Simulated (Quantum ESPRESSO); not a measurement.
SiO2, 6 atoms in the cell. It takes space group P4_2/mnm (No. 136, tetragonal). The conventional cell has a = 4.233 Å, b = 4.233 Å, c = 2.693 Å, α = 90.00°, β = 90.00°, γ = 90.00°. Si (site symmetry mmm) is surrounded by 6 O at 1.78 to 1.84 Å. Around O (site symmetry m2m) lie 3 Si at 1.78 to 1.84 Å. The cell comes from a database or a generator and needn't be the stable form of this composition.

```yaml
Program: Quantum ESPRESSO 7.5
Task: phonons
Functional: PBE
Potentials_or_basis: GBRV 1.5 PBE
Cutoff: 612 eV
Density_cutoff: 4898 eV
k_mesh: 4 × 4 × 6, shifted
Occupations: fermi-dirac, width 0.05 eV
Spin: no spin polarisation
Mixing_beta: 0.5
Most_SCF_iterations: 120
SCF_threshold: 1.2e-09 Ry
```

Potentials or basis: GBRV 1.5 PBE.

Run with:

```sh
$ OMP_NUM_THREADS=1 pw.x -in pw.in > pw.out
$ OMP_NUM_THREADS=1 pw.x -in relax.in > relax.out
$ OMP_NUM_THREADS=1 pw.x -in scf2.in > scf2.out
$ OMP_NUM_THREADS=1 ph.x -in ph.in > ph.out
$ OMP_NUM_THREADS=1 dynmat.x -in dynmat.in > dynmat.out
$ OMP_NUM_THREADS=1 dynmat.x -in dynmat_lo.in > dynmat_lo.out
```

Hardware: 1 thread of Intel(R) Xeon(R) Processor @ 2.50GHz (Skylake/Cascade Lake), with other jobs on the host.

Q: Estimate the wall time of this run.

A: Run time: 13 min on 1 thread of Intel(R) Xeon(R) Processor @ 2.50GHz (Skylake/Cascade Lake), on a shared host, peak memory 0.18 GiB. Counts: scf iterations 51, k pools 1, bands 24, ion steps 5, k points 9, g dense 37555.
